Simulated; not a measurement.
**LiMgVO₄: gradients before and after relaxing the atoms**

Start: a Materials Project structure (computed, not necessarily an observed phase), taken as it stands.

Space group Cmcm (No. 63); a = 5.7139, b = 8.7143, c = 6.3233 Å.

| site | Wyckoff | site symmetry | x | y | z |
| --- | --- | --- | --- | --- | --- |
| Li | 4c | m2m | 0.5000 | 0.6627 | 0.7500 |
| Mg | 4b | 2/m.. | 0.5000 | 0.0000 | 0.5000 |
| V | 4c | m2m | 0.5000 | 0.3542 | 0.7500 |
| O7 | 8f | m.. | 0.5000 | 0.2399 | 0.9705 |
| O8 | 8g | ..m | 0.7542 | 0.0198 | 0.2500 |

One atom of each set is listed; the run and its k-mesh use a cell of 14 atoms with edges of 5.21, 5.21, 6.32 Å.

Level of theory: DFT, PBE, plane waves and PAW, scalar-relativistic, 420 eV cutoff, Γ-centred 5×5×4 k-points, Fermi–Dirac smearing 0.02 eV.

The largest force at the start is 0.80 eV/Å. Relaxing the ions at fixed cell moves them by 0.020 Å at most (atom 7, O) and 0.015 Å rms.

```tsv
site	moved (Å)	first shell before	first shell after	V_zz before (10²¹ V/m²)	η before
Li	0.006	4 O at 1.96–2.12 Å	4 O at 1.97–2.12 Å	-0.16	0.20
Mg	0.000	6 O at 2.10–2.15 Å	6 O at 2.11–2.16 Å	-0.47	0.53
V	0.000	4 O at 1.71–1.78 Å	4 O at 1.69–1.76 Å	1.27	0.22
O7	0.020	1 V at 1.71 Å, 1 Li at 1.96 Å, 1 Mg at 2.10 Å	1 V at 1.69 Å, 1 Li at 1.97 Å, 1 Mg at 2.11 Å	1.77	0.09
O8	0.020	1 V at 1.78 Å, 1 Li at 2.12 Å, 2 Mg at 2.15 Å	1 V at 1.76 Å, 1 Li at 2.12 Å, 2 Mg at 2.16 Å	2.60	0.33
```

Task: What are V_zz and η after the relaxation?

Result: 

```
site  V_zz after  η after  change of V_zz
  Li       -0.16     0.20            0.00
  Mg       -0.40     0.50           +0.07
   V        1.19     0.11           -0.08
  O7        1.56     0.19           -0.21
  O8        2.43     0.35           -0.17
```

The largest change of V_zz is on O7, from 1.77 to 1.56. In per cent, |V_zz| changes by -6 on V, -12 to -6 on O (all sites that start above 0.5).

With these PAW files V_zz is typically within 2 to 3 % of all-electron values, but misses above 10 % occur on Li.

Time and hardware: of two timed runs behind this (inputs of 14 atoms), the shorter took 23 s of wall time and the longer 52 s, on one thread of Arm Neoverse V1. Launch command: `dft run input.yaml --threads 1 --pin off --max-ram 2560MiB --backend cpu --events-out ev --progress --plain --runs-dir out`. The hosts were shared, so the times are rough. The program was a development build.
